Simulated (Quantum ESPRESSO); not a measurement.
MnAu under changes of volume

One of the cells (16.503 Å³/atom); the others are scaled copies at fixed shape and fractional positions:

```
Au Mn
1.0
     3.20776    0.00000    0.00000
     0.00000    3.20776    0.00000
     0.00000    0.00000    3.20776
Au Mn
1 1
Direct
  0.00000 0.00000 0.00000
  0.50000 0.50000 0.50000
```

The cell comes from a database or a generator and needn't be the stable form of this composition.

- Program: Quantum ESPRESSO 7.5
- Functional: PBE
- Potentials or basis: SSSP 1.3 efficiency PBE
- Cutoff: 884 eV
- Density cutoff: 10612 eV
- k mesh: 8 × 8 × 8
- Occupations: fermi-dirac, width 0.05 eV
- Spin: collinear spin, ferromagnetic start
- Starting moments: [0.0, 4.0] μB

```tsv
volume (Å³/atom)	energy over the lowest point (meV/atom)	pressure (GPa)	moment (μB per cell)
15.513	?	?	?
15.843	11.33	5.3	3.97
16.173	3.22	2.7	4.03
16.503	0.00	0.4	4.08
16.834	1.18	-1.6	4.13
17.164	6.38	-3.5	4.18
17.494	15.26	-5.3	4.21
```

Task: What does the run at 15.513 Å³/atom give?

Result: Energy over the lowest point 25.26 meV/atom; pressure 8.3 GPa; moment 3.92 μB per cell.

Worked out: A Birch-Murnaghan fit of order 3 (a polynomial in V^(-2/3)) to the other rows has its minimum at 16.58 Å³/atom with B0 = V·E''(V) = 105 GPa and B' = 3.7. It gives 24.77 meV/atom at 15.513 Å³/atom, against the run's 25.26, and -dE/dV = 7.9 GPa, against 8.3. A parabola through the other rows of the moment, of slope 0.204 μB per Å³/atom there, extrapolates to 3.91 μB, against the run's 3.92.

Energies are extrapolated to zero smearing.

Cost: 7 timed runs behind this (PBE single point; inputs of 2 atoms) needed 36 to 46 s of wall time each (median 39 s), on 2 MPI ranks of AMD EPYC 7R43 (Zen 3). Launch command: `OMP_NUM_THREADS=1 mpirun -n 2 pw.x -nk 2 -in pw.in > pw.out`. The hosts were shared, so the times are rough.
